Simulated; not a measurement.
Straining ZrGeSe

Method: DFT r2SCAN, scalar-relativistic, plane waves, PAW. Settings: 500 eV cutoff, 10×10×4 k-mesh, Gaussian smearing of 0.10 eV, no spin polarisation.

Starting point, cell and atoms relaxed:

```xyz
6
Lattice="3.7186 0.0000 0.0000 0.0000 3.7186 0.0000 0.0000 0.0000 8.3750" Properties=species:S:1:pos:R:3 pbc="T T T"
Zr    0.0000    1.8593    2.1840
Zr    1.8593    0.0000    6.1910
Ge    0.0000    0.0000    0.0000
Ge    1.8593    1.8593    0.0000
Se    0.0000    1.8593    5.2164
Se    1.8593    0.0000    3.1586
```

Deformation: c alone is stretched, the rest of the cell is held and the atoms relax, all within the symmetry that the strain leaves. Energies are extrapolated to zero smearing. Stress is positive in compression, on the Cartesian axes of the cell above.

Strains computed: -3.0, -1.5, +1.5, +3.0 %.

**Question.** At which strain does the energy stand 1.6 meV/atom over the relaxed crystal with σxx = -1.12, σyy = -1.12, σzz = -1.81 GPa?

**Answer.** +1.5 %.

Wall times with 6 atoms in the input, where recorded: r2SCAN single point, 1.7 min; r2SCAN relaxation (4 runs), 6.4 to 8.6 min each. They ran on one thread of Arm Neoverse N1. The times give a sense of scale, and aren't a controlled comparison. The hosts were shared, so the times are rough. The program was a development build.
